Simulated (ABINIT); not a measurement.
Wanted: the native input for an ABINIT 10.8.3 (patched build) run.

| Property | Result |
| --- | --- |
| Task | band structure |
| Functional | HCTH407 |
| Potentials or basis | JTH PAW PBE v2.0 |
| Cutoff | 544 eV |
| k mesh | 8 × 8 × 5 |
| Occupations | fermi-dirac, width 0.05 eV |
| Spin | no spin polarisation |
| Fine-grid cutoff | 1088.46 eV |
| Exchange and correlation inside the PAW spheres | full angular mesh (pawxcdev 0, this build's default; the released program takes 1) |

HfS2:

```xyz
3
Lattice="3.6397 0.0000 0.0000 -1.8198 3.1520 0.0000 0.0000 0.0000 6.0556" Properties=species:S:1:pos:R:3 pbc="T T T"
Hf    0.0000    0.0000    0.0000
S     0.0000    2.1014    1.4294
S     1.8198    1.0507    4.6262
```

The cell is a database's computed one.

The input as run:

run.abi

```
ndtset 2

pp_dirpath "./"
pseudos "Hf.GGA_PBE-JTH.xml, S.GGA_PBE-JTH.xml"

acell 6.8779684858 6.8779684858 11.4433545989
rprim
     1.0000000000     0.0000000000     0.0000000000
    -0.5000000000     0.8660254038     0.0000000000
     0.0000000000     0.0000000000     1.0000000000
ntypat 2
znucl 72 16
natom 3
typat 1 2 2
xred
     0.0000000000     0.0000000000     0.0000000000
     0.3333333333     0.6666666667     0.2360479500
     0.6666666667     0.3333333333     0.7639520500

ecut 544.227725 eV
pawecutdg 40.0

ixc 27

occopt 3
tsmear 0.05 eV

nstep 100

iomode 3
prtwf 0
prteig 0
prtebands 0
enunit 1
prtden1 1

kptopt1 1
ngkpt1 8 8 5
nshiftk1 1
shiftk1 0.0 0.0 0.0
nband1 16
tolvrs1 1.0e-9

iscf2 -2
getden2 1
nband2 20
nbdbuf2 2
tolwfr2 1.0e-12
kptopt2 -7
ndivsm2 6
prteig2 1
prtvol2 -3
kptbounds2
     0.0000000000     0.0000000000     0.0000000000
     0.5000000000     0.0000000000     0.0000000000
     0.3333333333     0.3333333333     0.0000000000
     0.0000000000     0.0000000000     0.0000000000
     0.0000000000     0.0000000000     0.5000000000
     0.5000000000     0.0000000000     0.5000000000
     0.3333333333     0.3333333333     0.5000000000
     0.0000000000     0.0000000000     0.5000000000
```

Potentials or basis: JTH PAW PBE v2.0.

Command:

```console
$ abinit run.abi > log 2>&1
```

Results of the run:

```json
{
  "Pressure": "1.8 GPa",
  "Largest force": "0.265 eV/Å",
  "Band gap on the k mesh": "1.40 eV, indirect (least direct gap 2.09 eV)",
  "Band gap along the path": "1.38 eV, indirect (least direct gap 2.12 eV)",
  "Valence electrons inside the program's atomic spheres": "Hf 9.42; S 3.67"
}
```

Caveat: the PAW data sets were made with another functional, which shifts forces and pressure a little; spin-orbit coupling is left out, which moves the levels of the heavy elements.

It took 100 s on 1 thread of Arm Neoverse V2, on a shared host, peak memory 0.15 GiB.
